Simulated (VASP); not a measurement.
A run of VASP 6.6.1 is set up as follows.

File POSCAR:

```
SiC
3.0816
    0.000000000000      0.707100207684      0.707100207684
    0.707100207684      0.000000000000      0.707100207684
    0.707100207684      0.707100207684      0.000000000000
Si C
1 1
Direct
    0.0000000000      0.0000000000      0.0000000000
    0.7500000000      0.7500000000      0.7500000000
```

INCAR.step1

```
PREC = Accurate
ENCUT = 680
EDIFF = 1E-8
ISMEAR = -1
SIGMA = 0.1
LREAL = False
LASPH = True
NELM = 100
ALGO = Normal
ISIF = 3
LWAVE = False
LCHARG = False
METAGGA = SCAN
LMIXTAU = True
IVDW = 11
IBRION = 2
NSW = 40
EDIFFG = -0.002
```

INCAR.step2

```
PREC = Accurate
ENCUT = 680
EDIFF = 1E-8
ISMEAR = -1
SIGMA = 0.1
LREAL = False
LASPH = True
NELM = 100
ALGO = Normal
ISIF = 2
LWAVE = False
LCHARG = False
METAGGA = SCAN
LMIXTAU = True
IVDW = 11
IBRION = 6
NFREE = 2
POTIM = 0.015
NSW = 1
```

The input KPOINTS:

```
Automatic mesh
0
Gamma
  7 7 7
```

Potentials or basis: VASP PAW PBE potentials, release 64 (Si_GW, C_GW).

The run is started by

```console
$ cat potpaw_PBE.64/Si_GW/POTCAR potpaw_PBE.64/C_GW/POTCAR > POTCAR
$ cp INCAR.step1 INCAR
$ mpirun -np 1 vasp_std > vasp.out
$ cp CONTCAR POSCAR
$ cp INCAR.step2 INCAR
$ mpirun -np 1 vasp_std > vasp.out
```

(1) Predict the highest phonon frequency at Γ, LO-TO splitting left out.

(2) What does it give for the dispersion energy per atom?

(3) Estimate the space group after relaxing (to 0.05 Å).

Answers

(1) 804 cm⁻¹.

(2) -0.060 eV.

(3) F-43m (No. 216).

The SCAN+D3 phonon run behind this needed 12 min of wall time on one MPI rank of Intel Xeon Platinum 8375C (Ice Lake). The host was shared with other jobs, which can slow a run.
